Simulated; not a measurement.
Strain response of Nb2O5

These are results of an electronic-structure code, DFT r2SCAN, scalar-relativistic, plane waves, PAW, not measurements. (500 eV cutoff, 6×6×6 k-mesh, Gaussian smearing of 0.02 eV, no spin polarisation)

Reference structure (relaxed):

```
Nb O
1.0
     6.44747   -1.91193    0.00769
     6.44747    1.91193    0.00769
    -0.05359    0.00000    3.98238
Nb O
2 5
Direct
  0.85365 0.85365 0.93349
  0.14635 0.14635 0.06651
  0.85121 0.85121 0.48794
  0.14879 0.14879 0.51206
  0.00000 0.00000 0.00000
  0.68479 0.68479 0.00397
  0.31521 0.31521 0.99603
```

Deformation: biaxial strain in the a-b plane, with the length and tilt of c and the atoms relaxed, all within the symmetry that the strain leaves. Energies are extrapolated to zero smearing. Gaps are generalised Kohn–Sham gaps over the whole zone.

```csv
strain (%),ΔE (meV/atom),a (Å),b (Å),c (Å),gap (eV)
-3.0,30.7,6.523,6.523,4.095,2.94
-1.5,8.0,6.624,6.624,4.030,2.91
+0.0,0.0,6.725,6.725,3.983,2.74
+1.5,8.2,6.826,6.826,3.948,2.57
+3.0,32.4,6.927,6.927,3.922,2.42
```

Question: What stiffness (1/V) d²E/dε² at zero strain does a cubic fit over all points give?

Answer: A cubic fit gives (1/V) d²E/dε² = 799 GPa at zero strain (twice the biaxial modulus).

Question: How does the free axis c answer a small strain?

Answer: Between the innermost points its strain is -0.69 times the applied one.

Question: How fast does the gap move with strain on either side?

Answer: -114 meV per percent on the compressed side and -111 meV per percent on the stretched side; it is indirect at -1.5 %, indirect at zero and indirect at +1.5 %.

Cost: 10 of the runs behind this (inputs of 7 atoms) took 14 s to 2.2 min of wall time each (median 40 s), on 2 threads of Arm Neoverse V2 or Intel Xeon at 2.7 GHz. For example: r2SCAN single point, 14 s; r2SCAN cell relaxation (4 runs), 91 s to 2.2 min each. Launch command: `dft run input.yaml --threads 2 --pin off --max-ram 5120MiB --backend cpu --events-out ev --progress --plain --runs-dir out`. This isn't a like-for-like benchmark. The hosts were shared, so the times are rough. The program was a development build.
